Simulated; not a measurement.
# Straining CsAu

The calculation used DFT LDA, scalar-relativistic, plane waves, PAW. Settings: 420 eV cutoff, 8×8×8 k-mesh, Gaussian smearing of 0.02 eV, no spin polarisation.

The relaxed crystal:

```xyz
2
Lattice="4.0472 0.0000 0.0000 0.0000 4.0472 0.0000 0.0000 0.0000 4.0472" Properties=species:S:1:pos:R:3 pbc="T T T"
Cs    2.0236    2.0236    2.0236
Au    0.0000    0.0000    0.0000
```

Deformation: biaxial strain in the a-b plane, with the length and tilt of c and the atoms relaxed, all within the symmetry that the strain leaves. Energies are extrapolated to zero smearing. Gaps are Kohn–Sham gaps over the whole zone.

Spin-orbit coupling is left out, which matters for the bands and energies of heavy elements.

```
strain (%)  ΔE (meV/atom) a (Å) b (Å) c (Å) gap (eV)
      -3.0            3.8  3.926  3.926  4.204      0.57
      -2.0            1.7  3.966  3.966  4.151      0.62
      -1.0            0.4  4.007  4.007  4.097      0.66
      +0.0            0.0  4.047  4.047  4.047      0.69
      +1.0            0.5  4.088  4.088  3.988      0.68
      +2.0            1.9  4.128  4.128  3.935      0.66
      +3.0            4.2  4.169  4.169  3.887      0.63
```

What stiffness (1/V) d²E/dε² at zero strain does a cubic fit over all points give?

A cubic fit gives (1/V) d²E/dε² = 43 GPa at zero strain (twice the biaxial modulus).

How does the free axis c answer a small strain?

Between the innermost points its strain is -1.34 times the applied one.

How fast does the gap move with strain on either side?

29 meV per percent on the compressed side and -8 meV per percent on the stretched side; it is indirect at -1.0 %, indirect at zero and indirect at +1.0 %.

Run times: 14 of the runs behind this (inputs of 2 atoms) took 1.3 to 27 s of wall time each (median 9 s), on one thread of Arm Neoverse V1 or Intel Xeon 6975P-C (Granite Rapids). Among them: LDA single point, 1.3 s; LDA cell relaxation (6 runs), 20 to 27 s each. Launch command: `dft run input.yaml --threads 1 --pin off --max-ram 2560MiB --backend cpu --events-out ev --progress --plain --runs-dir out`. Each time covers all that its run computed. The hosts were shared with other jobs. The program was a development build.
